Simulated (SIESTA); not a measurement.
Slab: CrSe2, a slab with vacuum.

```
Se Cr
1.0
     2.99617   -1.72889    0.00000
     2.99617    1.72889    0.00000
    -0.95370    0.00000   11.73764
Se Cr
2 1
Cartesian
  1.0447 0.0000 10.2464
  3.9939 0.0000 1.4912
  0.0000 0.0000 0.0000
```

* Program: SIESTA 5.4.2
* Task: single point
* Functional: PBE
* Potentials or basis: PseudoDojo 0.4 standard (PBE files)
* Basis: DZP (energy shift 0.003 Ry; two zetas on semicore shells)
* Grid cutoff: 800 Ry
* Energy shift: 0.003 Ry
* k mesh: 9 × 9 × 3
* Occupations: fermi-dirac, width 0.05 eV
* Spin: collinear spin, ferromagnetic start
* Starting moments: [0.0, 0.0, 3.0] μB

On this cell: largest force 0.317 eV/Å; net moment 2.20 μB per cell; site moments Se -0.34; Cr +2.88 μB; band gap on the k mesh none (metal or under the smearing width).

The same run follows on a disturbed copy (atoms moved at random, drawn with an rms of 0.05 Å):

```xyz
3
Lattice="2.9962 -1.7289 0.0000 2.9962 1.7289 0.0000 -0.9537 0.0000 11.7376" Properties=species:S:1:pos:R:3 pbc="T T T"
Se    1.0436    0.0259   10.2324
Se    4.0086    0.0274    1.4611
Cr    0.0149   -0.0120    0.0031
```

Problem. What does the disturbed cell give?

Solution. The energy (extrapolated to zero smearing) moves by +4.5 meV/atom; largest force 0.545 eV/Å; net moment 2.20 μB per cell; site moments Se -0.35, -0.33; Cr +2.87 μB; band gap on the k mesh none (metal or under the smearing width).

Forces in eV/Å, atoms in the order of the input:
```
Se   0.055 -0.091 -0.288
Se  -0.009 -0.131  0.529
Cr  -0.046  0.222 -0.242
```

Stress tensor (GPa, compression positive):
```
 1.25 -0.05 -0.12
-0.05  1.17 -0.07
-0.12 -0.07  1.59
```

Caveats: the basis of atomic orbitals isn't converged, which shifts pressures, moduli and gaps; only a ferromagnetic start was run, and an antiferromagnetic order may lie lower in energy.

Of two timed runs behind this (PBE single point; inputs of 3 atoms), the shorter took 2 min of wall time and the longer 2.1 min, on one thread of Arm Neoverse V1. Launch command: `siesta < CrSe2.fdf > CrSe2.out 2>&1`. The hosts were shared with other jobs, which can slow a run.
